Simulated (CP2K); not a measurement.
The system is CuPd (Skaergaardite).

```xyz
2
Lattice="2.9880 0.0000 0.0000 0.0000 2.9880 0.0000 0.0000 0.0000 2.9880" Properties=species:S:1:pos:R:3 pbc="T T T"
Pd    1.4940    1.4940    1.4940
Cu    0.0000    0.0000    0.0000
```

Base run:

```yaml
Program: CP2K 2026.2
Functional: revPBE
Dispersion: D3(BJ)+ATM
Potentials_or_basis: POTENTIAL_UZH Pd GTH-PBE-q18, Cu GTH-PBE-q11; TZVP-MOLOPT-PBE-GTH basis
Density_cutoff: 6803 eV
k_mesh: 9 × 9 × 9
Occupations: fermi-dirac, width 0.05 eV
Spin: no spin polarisation
```

Its results: band gap on the k mesh none (metal or under the smearing width); pressure -4.4 GPa.

Task: The run is repeated on the same cell with these changes: dispersion from D3(BJ)+ATM to D3. What comes out?

Result: Band gap on the k mesh none (metal or under the smearing width); pressure -0.5 GPa.

Caveats: the potentials were made for another functional, which shifts forces and pressure; the basis of atomic orbitals isn't converged, which shifts pressures, moduli and gaps; pairwise dispersion overbinds metals, which lowers pressure and volume.

Time and hardware: of two timed runs behind this (inputs of 2 atoms), the shorter needed 2 min of wall time and the longer 2.2 min, on one thread of Arm Neoverse V2. Of these: revPBE+D3 single point, 2 min. Launch command: `OMP_NUM_THREADS=1 cp2k.psmp -i cupd_scf.inp -o cupd_scf.out`. The hosts were shared, so the times are rough.
